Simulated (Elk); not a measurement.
**RbH under changes of volume**

One of the cells (27.503 Å³/atom); the others are scaled copies at fixed shape and fractional positions:

```
Rb H
1.0
     0.00000    3.01850    3.01850
     3.01850    0.00000    3.01850
     3.01850    3.01850    0.00000
Rb H
1 1
Direct
  0.00000 0.00000 0.00000
  0.50000 0.50000 0.50000
```

* Program: Elk 11.2.3 (patched build)
* Functional: PBEsol
* Potentials or basis: APW+lo converged
* rgkmax: 10
* k mesh: 8 × 8 × 8
* Occupations: fermi-dirac, width 0.05 eV
* Spin: no spin polarisation

| volume (Å³/atom) | energy over the lowest point (meV/atom) | gap on the mesh (eV) |
| --- | --- | --- |
| 25.852 | 0.00 | 2.69 |
| 26.402 | 0.17 | 2.71 |
| 26.953 | 1.19 | 2.72 |
| 27.503 | 2.96 | 2.73 |
| 28.053 | 5.41 | 2.74 |
| 28.603 | ? | ? |
| 29.153 | 12.12 | 2.76 |

Task: What does the run at 28.603 Å³/atom give?

Result: Energy over the lowest point 8.49 meV/atom; gap on the mesh 2.75 eV.

Worked out: A Birch-Murnaghan fit of order 3 (a polynomial in V^(-2/3)) to the other rows has its minimum at 26.02 Å³/atom with B0 = V·E''(V) = 12.4 GPa and B' = 3.8. It gives 8.49 meV/atom at 28.603 Å³/atom, against the run's 8.49. A straight line through the other rows of the gap, of slope 0.557 eV per unit of ln V (its deformation potential), gives 2.75 eV, against the run's 2.75.

Energies are extrapolated to zero smearing.

A mesh can miss the band edges. Spin-orbit coupling on Rb is left out.

Run times: 7 timed runs behind this (PBEsol equation of state; inputs of 2 atoms) took 2.8 to 3.7 min of wall time each (median 3.1 min), on 2 threads of Arm Neoverse N1. Launch command: `OMP_NUM_THREADS=2 elk`. The hosts were shared with other jobs, which can slow a run.
